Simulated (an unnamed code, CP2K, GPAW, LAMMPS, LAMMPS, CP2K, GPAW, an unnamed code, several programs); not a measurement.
**BN from cheap methods to r2SCAN**

How much accuracy does each second buy? BN is computed with 10 methods, from the cheapest up to r2SCAN.

Program: LAMMPS, CP2K, GPAW, the unnamed code (versions at each run). Level of theory: no spin polarisation, static lattice; gaps from single points on the cell relaxed beforehand with r²SCAN. These are calculated values, not measurements.

6 further runs of the same task are left out: 6 set aside as unsound or not needed.

**Measured values to compare with.**

The values concern zinc-blende BN, $F\bar{4}3m$. X-ray diffraction on micron-sized single crystals at 295 K and ambient pressure gives $a = 3.6152 \pm 0.0002$ Å [1]. Powder diffraction on material grown at high pressure and temperature gives $3.616 \pm 0.002$ Å [2], in agreement. Zero-point motion expands this light, stiff lattice by roughly 0.01 Å, and warming to room temperature adds much less, so a static calculation should come out smaller by about that amount.

Compression of single crystals in a diamond anvil cell at 295 K, fitted with the Vinet form, gives $B_0 = 395 \pm 2$ GPa and $B_0' = 3.62 \pm 0.05$ [1]. These uncertainties belong to the fit; the absolute accuracy depends mainly on the ruby pressure standard, here the H2005 scale [1]. Brillouin scattering, quoted from earlier work, gives $400 \pm 20$ GPa [1], a looser check that is independent of that scale. Zero-point motion softens the crystal, so the static bulk modulus is higher by a few percent.

The zone-centre TO mode lies at $1053.93 \pm 0.10$ cm$^{-1}$ at room temperature, a Raman value quoted from earlier work [1]. A mixed-phase film about 20 nm thick on diamond shows it near 1053 cm$^{-1}$ [3]. The TO mode Grüneisen parameter, averaged over isotherms from 300 to 723 K, is $1.257 \pm 0.005$ [1].

Two energies associated with LO phonons are not zone-centre frequencies. Electron energy loss without momentum resolution gives 143 meV at room temperature [4]. Phonon replicas of the PF-1 defect emission at 150 K are spaced by $141 \pm 6$ meV, assigned to the LO mode with the help of a calculated phonon density of states [4]. The usual zone-centre LO energy is near 160 meV, so both are better compared with the density of states.

X-ray absorption peaks, quoted from earlier work, lie at 194.5 and 198.0 eV for the B K-edge and at 406.0, 409.0 and 411.0 eV for the N K-edge [2]. Their separations test a core-hole calculation more directly than the absolute energies, which also depend on edge alignment.

Sources

[1] "Equation of state of cubic boron nitride at high pressures and temperatures" (2007, arXiv:cond-mat/0702656)
[2] "Cubic boron nitride: an experimental and theoretical ELNES study" (2001, arXiv:cond-mat/0101290)
[3] "Structural, optical, and thermal properties of BN thin films grown on diamond via pulsed laser deposition" (2023, arXiv:2305.13306)
[4] "Cubic BN optical gap and intragap optically active defects" (2018, arXiv:1806.11446)

The values used for the comparison:

A printed reference work, monograph reports, for a bulk crystal of BN at 300 K: band gap 6.4 eV (indirect).

From “Effect of nanostructuration on compressibility of cubic BN”, 2012, arxiv:1208.3664, for a bulk crystal of BN at 300 K: bulk modulus 395 ± 2 GPa.

The results are compared with them further down.

## (1) Starting point

The structure is cubic, space group F-43m (No. 216). Conventional cell: a = 3.610 Å, b = 3.610 Å, c = 3.610 Å, α = 90.00°, β = 90.00°, γ = 90.00°. Around B (site symmetry -43m) lie 4 N at 1.56 Å. N (site symmetry -43m) is surrounded by 4 B at 1.56 Å.

Coordinates:

```cif
data_structure
_symmetry_space_group_name_H-M 'P 1'
_symmetry_Int_Tables_number 1
_cell_length_a 2.5524
_cell_length_b 2.5524
_cell_length_c 2.5524
_cell_angle_alpha 60.000
_cell_angle_beta 60.000
_cell_angle_gamma 60.000
_cell_volume 11.76
loop_
_atom_site_label
_atom_site_type_symbol
_atom_site_fract_x
_atom_site_fract_y
_atom_site_fract_z
_atom_site_occupancy
B1 B 0.00000 0.00000 0.00000 1
N1 N 0.25000 0.25000 0.25000 1
```

The structure type (zincblende) is imposed and need not be the compound's stable one.

## (2) BNC.tersoff (force field, LAMMPS 22 Jul 2025 update 4)

A classical potential has no electrons, so it gives no gap; it was fitted to a limited set of data, and other properties can be far off.

Contents of data.lmp:

```
crystal

2 atoms
2 atom types

0.0 2.55240865 xlo xhi
0.0 2.21045073 ylo yhi
0.0 2.08403294 zlo zhi
1.27620433 1.27620433 0.73681691 xy xz yz

Masses

1 10.8100
2 14.0070

Atoms

1 1 2.55240865 0.00000000 0.00000000
2 2 1.27620433 0.73681691 0.52100823
```

Contents of in.lmp:

```
units metal
boundary p p p
atom_style atomic
read_data data.lmp
pair_style tersoff
pair_coeff * * BNC.tersoff B N
thermo_style custom step pe press pxx pyy pzz pyz pxz pxy vol fmax
thermo_modify format float %.8f
dump 1 all custom 1 dump.lmp id type x y z fx fy fz
dump_modify 1 sort id format float %.8f
run 0
```

Started as:

```bash
$ lmp -in in.lmp -log none -nocite
```

The log of the run:

```text
using 1 OpenMP thread(s) per MPI task
Reading data file ...
  triclinic box = (0 0 0) to (2.5524086 2.2104507 2.0840329) with tilt (1.2762043 1.2762043 0.73681691)
WARNING: Triclinic box skew is large. LAMMPS will run inefficiently. (src/src/domain.cpp:221)
  1 by 1 by 1 MPI processor grid
  reading atoms ...
  2 atoms
  read_data CPU = 0.000 seconds
WARNING: No fixes with time integration, atoms won't move
Neighbor list info ...
  max neighbors/atom: 2000, page size: 100000
  master list distance cutoff = 4.1
  ghost atom cutoff = 4.1
  binsize = 2.05, bins = 3 2 2
  1 neighbor lists, perpetual/occasional/extra = 1 0 0
  (1) pair tersoff, perpetual
      attributes: full, newton on
      pair build: full/bin/atomonly
      stencil: full/bin/3d
      bin: standard
Setting up Verlet run ...
  Unit style    : metal
  Current step  : 0
  Time step     : 0.001
Per MPI rank memory allocation (min/avg/max) = 3.083 | 3.083 | 3.083 Mbytes
   Step         PotEng         Press           Pxx            Pyy            Pzz            Pyz            Pxz            Pxy           Volume          Fmax
         0  -15.41374530 -376031.17566964 -376031.16413393 -376031.15852459 -376031.20435041 -0.00119909 -0.01090923 -0.01542799 11.75805875 0.00000021
Loop time of 1.865e-06 on 1 procs for 0 steps with 2 atoms

107.2% CPU use with 1 MPI tasks x 1 OpenMP threads

MPI task timing breakdown:
Section |  min time  |  avg time  |  max time  |%varavg| %total
---------------------------------------------------------------
Pair    | 0          | 0          | 0          |   0.0 |  0.00
Neigh   | 0          | 0          | 0          |   0.0 |  0.00
Comm    | 0          | 0          | 0          |   0.0 |  0.00
Output  | 0          | 0          | 0          |   0.0 |  0.00
Modify  | 0          | 0          | 0          |   0.0 |  0.00
Other   |            | 1.865e-06  |            |       |100.00

Nlocal:              2 ave           2 max           2 min
Histogram: 1 0 0 0 0 0 0 0 0 0
Nghost:            187 ave         187 max         187 min
Histogram: 1 0 0 0 0 0 0 0 0 0
Neighs:              0 ave           0 max           0 min
Histogram: 1 0 0 0 0 0 0 0 0 0
FullNghs:           92 ave          92 max          92 min
Histogram: 1 0 0 0 0 0 0 0 0 0

Total # of neighbors = 92
Ave neighs/atom = 46
Neighbor list builds = 0
Dangerous builds = 0
```

Run time: 0.12 s. Hardware: 1 thread of Arm Neoverse V2, shared host; peak memory 0.03 GiB.

Pressure -37.6 GPa.

## (3) BNC.tersoff: relaxing cell and atoms

data.lmp is that of step 2.

Contents of in.lmp:

```
units metal
boundary p p p
atom_style atomic
read_data data.lmp
pair_style tersoff
pair_coeff * * BNC.tersoff B N
thermo_style custom step pe press pxx pyy pzz pyz pxz pxy vol fmax
thermo_modify format float %.8f
dump 1 all custom 10 dump.lmp id type x y z fx fy fz
dump_modify 1 sort id format float %.8f
thermo 10
fix 1 all box/relax tri 0.0 vmax 0.001
min_style cg
minimize 0.0 1.0e-6 400 4000
minimize 0.0 1.0e-6 400 4000
unfix 1
undump 1
write_dump all custom end.lmp id type x y z modify sort id format float %.8f
run 0
```

Started as:

```bash
$ lmp -in in.lmp -log none -nocite
```

The log of the run:

```text
using 1 OpenMP thread(s) per MPI task
Reading data file ...
  triclinic box = (0 0 0) to (2.5524086 2.2104507 2.0840329) with tilt (1.2762043 1.2762043 0.73681691)
WARNING: Triclinic box skew is large. LAMMPS will run inefficiently. (src/src/domain.cpp:221)
  1 by 1 by 1 MPI processor grid
  reading atoms ...
  2 atoms
  read_data CPU = 0.000 seconds
Neighbor list info ...
  max neighbors/atom: 2000, page size: 100000
  master list distance cutoff = 4.1
  ghost atom cutoff = 4.1
  binsize = 2.05, bins = 3 2 2
  1 neighbor lists, perpetual/occasional/extra = 1 0 0
  (1) pair tersoff, perpetual
      attributes: full, newton on
      pair build: full/bin/atomonly
      stencil: full/bin/3d
      bin: standard
Setting up cg style minimization ...
  Unit style    : metal
  Current step  : 0
WARNING: Energy due to 6 extra global DOFs will be included in minimizer energies
 (src/src/min.cpp:222)
Per MPI rank memory allocation (min/avg/max) = 4.208 | 4.208 | 4.208 Mbytes
   Step         PotEng         Press           Pxx            Pyy            Pzz            Pyz            Pxz            Pxy           Volume          Fmax
         0  -15.41374530 -376031.17566964 -376031.16413393 -376031.15852459 -376031.20435041 -0.00119909 -0.01090923 -0.01542799 11.75805875 0.00000021
        10  -15.48388083 -276877.74977936 -281747.60090767 -271926.45293893 -276959.19549147 -8161.76520261 -18369.74209976 -25754.84270500 11.41136167 0.11516221
        20  -15.52869794 -165441.44710661 -172815.89734088 -157953.66493563 -165554.77904332 -14004.70902789 -32184.03169445 -44357.82903128 11.07854908 0.17276097
        30  -15.54956331 -43198.90154699 -47121.44418615 -39311.70585050 -43163.55460433 -14556.01389222 -30596.90705085 -39770.97773870 10.76294173 0.07116945
        40  -15.55310033 12.02308024 1020.82359616 -1016.30804157 31.55368614 -4444.43593312 -3171.75366102 -1114.79206949 10.66217021 0.01386108
        50  -15.55317878 -0.25305127 3.63301394 -3.77942956 -0.61273819 3.14557740 3.90051325 3.69076132 10.66225777 0.00004187
        59  -15.55317878 -0.00181516 -0.02182142 0.01514723 0.00122870 -0.00522801 -0.04499970 0.00859758 10.66225720 0.00000029
Loop time of 0.000657586 on 1 procs for 59 steps with 2 atoms

100.1% CPU use with 1 MPI tasks x 1 OpenMP threads

Minimization stats:
  Stopping criterion = force tolerance
  Energy initial, next-to-last, final =
     -15.4137452981837   -15.553178775144   -15.553178775144
  Force two-norm initial, final = 4.7798003 6.0516367e-07
  Force max component initial, final = 2.7596192 3.7892754e-07
  Final line search alpha, max atom move = 1 3.7892754e-07
  Iterations, force evaluations = 59 76

MPI task timing breakdown:
Section |  min time  |  avg time  |  max time  |%varavg| %total
---------------------------------------------------------------
Pair    | 0.00023831 | 0.00023831 | 0.00023831 |   0.0 | 36.24
Neigh   | 0          | 0          | 0          |   0.0 |  0.00
Comm    | 5.1091e-05 | 5.1091e-05 | 5.1091e-05 |   0.0 |  7.77
Output  | 8.3776e-05 | 8.3776e-05 | 8.3776e-05 |   0.0 | 12.74
Modify  | 0          | 0          | 0          |   0.0 |  0.00
Other   |            | 0.0002844  |            |       | 43.25

Nlocal:              2 ave           2 max           2 min
Histogram: 1 0 0 0 0 0 0 0 0 0
Nghost:            187 ave         187 max         187 min
Histogram: 1 0 0 0 0 0 0 0 0 0
Neighs:              0 ave           0 max           0 min
Histogram: 1 0 0 0 0 0 0 0 0 0
FullNghs:           92 ave          92 max          92 min
Histogram: 1 0 0 0 0 0 0 0 0 0

Total # of neighbors = 92
Ave neighs/atom = 46
Neighbor list builds = 0
Dangerous builds = 0
Setting up cg style minimization ...
  Unit style    : metal
  Current step  : 59
WARNING: Energy due to 6 extra global DOFs will be included in minimizer energies
 (src/src/min.cpp:222)
Per MPI rank memory allocation (min/avg/max) = 5.486 | 5.486 | 5.486 Mbytes
   Step         PotEng         Press           Pxx            Pyy            Pzz            Pyz            Pxz            Pxy           Volume          Fmax
        59  -15.55317878 -0.00181516 -0.02182142 0.01514723 0.00122870 -0.00522801 -0.04499970 0.00859758 10.66225720 0.00000029
        60  -15.55317878 0.00050496 0.00382414 -0.00478314 0.00247388 0.00915285 -0.01549160 0.03723169 10.66225719 0.00000009
Loop time of 3.7494e-05 on 1 procs for 1 steps with 2 atoms

101.3% CPU use with 1 MPI tasks x 1 OpenMP threads

Minimization stats:
  Stopping criterion = force tolerance
  Energy initial, next-to-last, final =
      -15.553178775144   -15.553178775144   -15.553178775144
  Force two-norm initial, final = 5.9553416e-07 3.6488528e-07
  Force max component initial, final = 3.667702e-07 2.8610199e-07
  Final line search alpha, max atom move = 1 2.8610199e-07
  Iterations, force evaluations = 1 2

MPI task timing breakdown:
Section |  min time  |  avg time  |  max time  |%varavg| %total
---------------------------------------------------------------
Pair    | 1.1346e-05 | 1.1346e-05 | 1.1346e-05 |   0.0 | 30.26
Neigh   | 0          | 0          | 0          |   0.0 |  0.00
Comm    | 3.549e-06  | 3.549e-06  | 3.549e-06  |   0.0 |  9.47
Output  | 0          | 0          | 0          |   0.0 |  0.00
Modify  | 0          | 0          | 0          |   0.0 |  0.00
Other   |            | 2.26e-05   |            |       | 60.27

Nlocal:              2 ave           2 max           2 min
Histogram: 1 0 0 0 0 0 0 0 0 0
Nghost:            339 ave         339 max         339 min
Histogram: 1 0 0 0 0 0 0 0 0 0
Neighs:              0 ave           0 max           0 min
Histogram: 1 0 0 0 0 0 0 0 0 0
FullNghs:           92 ave          92 max          92 min
Histogram: 1 0 0 0 0 0 0 0 0 0

Total # of neighbors = 92
Ave neighs/atom = 46
Neighbor list builds = 0
Dangerous builds = 0
WARNING: No fixes with time integration, atoms won't move
Setting up Verlet run ...
  Unit style    : metal
  Current step  : 60
  Time step     : 0.001
Per MPI rank memory allocation (min/avg/max) = 3.111 | 3.111 | 3.111 Mbytes
   Step         PotEng         Press           Pxx            Pyy            Pzz            Pyz            Pxz            Pxy           Volume          Fmax
        60  -15.55317878 0.00050496 0.00382414 -0.00478314 0.00247388 0.00915285 -0.01549160 0.03723169 10.66225719 0.00000009
Loop time of 8.39e-07 on 1 procs for 0 steps with 2 atoms

0.0% CPU use with 1 MPI tasks x 1 OpenMP threads

MPI task timing breakdown:
Section |  min time  |  avg time  |  max time  |%varavg| %total
---------------------------------------------------------------
Pair    | 0          | 0          | 0          |   0.0 |  0.00
Neigh   | 0          | 0          | 0          |   0.0 |  0.00
Comm    | 0          | 0          | 0          |   0.0 |  0.00
Output  | 0          | 0          | 0          |   0.0 |  0.00
Modify  | 0          | 0          | 0          |   0.0 |  0.00
Other   |            | 8.39e-07   |            |       |100.00

Nlocal:              2 ave           2 max           2 min
Histogram: 1 0 0 0 0 0 0 0 0 0
Nghost:            339 ave         339 max         339 min
Histogram: 1 0 0 0 0 0 0 0 0 0
Neighs:              0 ave           0 max           0 min
Histogram: 1 0 0 0 0 0 0 0 0 0
FullNghs:           92 ave          92 max          92 min
Histogram: 1 0 0 0 0 0 0 0 0 0

Total # of neighbors = 92
Ave neighs/atom = 46
Neighbor list builds = 0
Dangerous builds = 0
```

Wall time 0.11 s (1 thread of Arm Neoverse V2, shared host); peak memory 0.03 GiB.

The volume goes from 5.88 to 5.33 Å³ an atom.

Further single points at scaled volumes (its own cell, shape and fractional coordinates held; logs not shown):

| volume (Å³/atom) | energy (meV/atom, from the lowest) |
| --- | --- |
| 5.01 | 30.9 |
| 5.17 | 7.3 |
| 5.33 | 0.0 |
| 5.49 | 6.7 |
| 5.65 | 25.4 |

A third-order Birch-Murnaghan fit gives V₀ = 5.33 Å³ an atom and B₀ = 466 GPa, with shape and fractional coordinates held.

(Continued in part 2 of 3.)
